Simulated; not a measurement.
Fe (P-1); total moment held at 8.31 μB.

```xyz
2
Lattice="2.4154 0.0000 0.0000 1.2013 2.3587 0.0000 0.0073 -0.0002 4.2731" Properties=species:S:1:pos:R:3 pbc="T T T"
Fe    3.0155    1.8173    3.2048
Fe    0.6084    0.5412    1.0683
```

Geometry: a structure from the Materials Project; nothing is relaxed.

Settings: r²SCAN, 13×12×7 k mesh, Fermi–Dirac smearing of 0.05 eV. PAW means the program on its default frozen-core files. Site moments are integrated in spheres about the atoms. Start moments (μB): Fe1 4.155, Fe2 4.155.

The self-consistent cycle went as follows.

| iteration | Harris–Foulkes energy less the last (meV) | density residual (eV) | M (μB) | ∫|m| (μB) |
| --- | --- | --- | --- | --- |
| 1 | 1066.545 | 8.2e-01 | 8.3100 | 8.3100 |
| 2 | 297.618 | 4.3e-01 | 8.3100 | 8.3101 |
| 3 | 205.192 | 4.2e-02 | 8.3100 | 8.3107 |
| 4 | 72.107 | 1.2e-02 | 8.3100 | 8.3102 |
| 5 | 4.547 | 1.0e-03 | 8.3100 | 8.3101 |
| 6 | 0.422 | 1.7e-04 | 8.3100 | 8.3101 |
| 7 | 0.052 | 6.6e-05 | 8.3100 | 8.3101 |
| 8 | 0.008 | 5.4e-06 | 8.3100 | 8.3101 |
| 9 | 0.010 | 3.1e-07 | 8.3100 | 8.3101 |
| 10 | 0.002 | 2.2e-07 | 8.3100 | 8.3101 |
| 11 | 0.000 | 3.6e-08 | 8.3100 | 8.3101 |
| 12 | 0.000 | 4.7e-09 | 8.3100 | 8.3101 |

Site moments (μB): Fe1 3.83, Fe2 3.83. Cell moment 8.31 μB.

The PAW files were made with PBE; the program remakes their cores once for the run's functional and then keeps them frozen. The runs typed with the search for lower states off end where their start leads. r²SCAN is known to give itinerant transition metals moments and polarisation energies that are too large. These are results for the start and cell typed. The real compound can order otherwise, in a larger cell, or not at all, since semilocal functionals at zero temperature often overstate magnetism.

Run time: the run behind this (2 atoms in its input) took 1.9 min on one thread of Arm Neoverse V1, with a peak memory of 0.83 GiB. The command was `dft run input.yaml --threads 1 --pin off --max-ram 3072MiB --backend cpu --events-out ev --progress --plain --runs-dir out`. The host was shared, and the program was a development build.
